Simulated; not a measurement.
Relaxed bulk TiAl, space group P4/mmm (No. 123):

```yaml
crystal:
  lattice:
    - [2.82209, 0.00000, 0.00000]
    - [0.00000, 2.82209, 0.00000]
    - [0.00000, 0.00000, 4.07677]
  atoms:
    - { symbol: Ti, position: [0.00000, 0.00000, 0.00000] }
    - { symbol: Al, position: [0.50000, 0.50000, 0.50000] }
```

Theory: DFT PBE, scalar-relativistic, plane waves, PAW. Cutoff 420 eV, k spacing 0.19 to 0.25 Å⁻¹, dipole correction; no spin polarisation.

Slabs with different planes and terminations (top/bottom plane) are cut from it in 1×1 cells and relaxed. Each holds whole formula units counted by Ti and an excess Δn of Al (negative: a deficit); ΔE is its energy over those formula units in the bulk and the excess in the standard state of Al. The formation energy of TiAl is -0.811 eV a formula unit (uncorrected), so Δμ(Al) runs from -0.811 eV to 0 if no other compound intervenes.

```csv
slab,A (Å²),Δn(Al),ΔE (eV)
"(100) Ti/Al, Ti4Al4",11.51,0,2.882
"(001) Al/Al, Ti3Al4",7.96,+1.00,1.241
"(001) Ti/Ti, Ti3Al2",7.96,-1.00,3.017
"(101) TiAl/TiAl, Ti5Al5",13.99,0,2.999
"(100) Al/Al, Ti4Al5",11.51,+1.00,1.788
```

(1) Work out each slab's surface energy at the Al-rich and Al-poor ends.

(2) Does the lowest surface change with the conditions?

Only the planes named were cut, so another facet can lie lower still. Reconstructions in larger cells weren't sought.

## Answers

(1) γ = [ΔE − Δn·Δμ(Al)]/(2A) × 16.02 J/m² per eV/Å², the mean of both faces:

```csv
slab,Al-rich (J/m²),Al-poor (J/m²)
"(100) Ti/Al, Ti4Al4",2.01,2.01
"(001) Al/Al, Ti3Al4",1.25,2.06
"(001) Ti/Ti, Ti3Al2",3.04,2.22
"(101) TiAl/TiAl, Ti5Al5",1.72,1.72
"(100) Al/Al, Ti4Al5",1.24,1.81
```

(2) Yes: among these slabs (100) Al/Al, Ti4Al5 is lowest at the Al-rich end and (101) TiAl/TiAl, Ti5Al5 at the Al-poor end. Their lines cross where (ΔE − Δn·Δμ)/A is equal, at Δμ(Al) = -0.68 eV, with γ = 1.72 J/m².

Aluminium termination is favoured over titanium on (001) throughout the range, though the gap narrows to 2.06 against 2.22 J/m² at the Al-poor end. The likely reason is that an Al outer layer leaves the stronger, directional Ti d bonding better saturated, while Al's sp electrons adapt more easily to a surface. The mixed-termination (100) slab fits this: its mean lies above that of the Al/Al slab at both ends, which suggests that its Ti face is the costly one. The stoichiometric (101) surface does well for a different reason: in the face-centred setting of this L1₀ structure it is the close-packed (111) plane, which cuts few bonds per area.

At the Al-rich end, 1.24 and 1.25 J/m² are too close to rank the two Al-terminated planes. The change to (101) is also less secure than it looks. It comes near the Al-poor limit, where Ti₃Al is a known competing phase, so the crossing may lie outside the range in which TiAl is stable.

Run times: 16 of the runs behind this took 1.9 s to 8.3 min of wall time each (median 50 s), on 1 to 4 threads of various AMD EPYC, Arm Neoverse and Intel Xeon processors (where recorded). Among them: PBE cell relaxation (2 atoms), 11 s on one thread; PBE single point (8 runs, 2 to 10 atoms), 8.5 s to 2.5 min each on one thread; PBE relaxation (5 runs, 5 to 10 atoms), 93 s to 8.3 min each on one thread. Launch command of the longest: `dft run input.yaml --threads 1 --pin off --max-ram 2560MiB --backend cpu --events-out ev --progress --plain --runs-dir out`. The times give a sense of scale, and aren't a controlled comparison. Some hosts were shared, so the times are rough. The program was a development build.
